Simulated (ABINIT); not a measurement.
## TiAs: band structure with PBEsol

TiAs:

```
CELL_PARAMETERS angstrom
3.68019 0.00000 0.00000
-1.84009 3.18714 0.00000
0.00000 0.00000 6.02367
ATOMIC_POSITIONS crystal
As 0.33333 0.66667 0.25000
As 0.66667 0.33333 0.75000
Ti 0.00000 0.00000 0.00000
Ti 0.00000 0.00000 0.50000
```

The cell is a database's computed one.

```yaml
Program: ABINIT 10.8.3 (patched build)
Task: band structure
Functional: PBEsol
Potentials_or_basis: PseudoDojo NC SR PBEsol v0.4.1 standard
Cutoff: 1143 eV
k_mesh: 8 × 8 × 5
Occupations: fermi-dirac, width 0.05 eV
Spin: no spin polarisation
```

The pressure is -3.5 GPa and the band gap on the k mesh is none (metal or under the smearing width). The valence electrons inside the program's atomic spheres are As 12.42; Ti 9.51.

Stress tensor (GPa, compression positive):
```
-4.08  0.00  0.00
 0.00 -4.08  0.00
 0.00  0.00 -2.37
```

Levels at the corners of the path, in eV from the Fermi level:
```csv
point,band 23,band 24,band 25,band 26,band 27,band 28,band 29,band 30,band 31,band 32
Γ,-2.88,-1.36,-0.22,-0.22,-0.06,-0.06,0.78,0.82,0.82,1.52
M,-3.52,-3.04,-2.91,-1.54,-1.43,0.57,1.05,1.07,1.31,1.55
K,-4.42,-3.13,-3.13,-2.31,0.28,0.88,0.88,1.00,1.00,1.63
Γ,-2.88,-1.36,-0.22,-0.22,-0.06,-0.06,0.78,0.82,0.82,1.52
A,-2.00,-2.00,-2.00,-2.00,0.38,0.38,0.38,0.38,1.02,1.02
L,-2.58,-2.58,-2.32,-2.32,-0.32,-0.32,1.22,1.22,1.56,1.56
H,-3.85,-3.85,-2.68,-2.68,0.23,0.23,0.95,0.95,1.81,1.81
A,-2.00,-2.00,-2.00,-2.00,0.38,0.38,0.38,0.38,1.02,1.02
```

It took 15 min on 1 thread of Arm Neoverse V2 (shared host), peak memory 0.33 GiB.
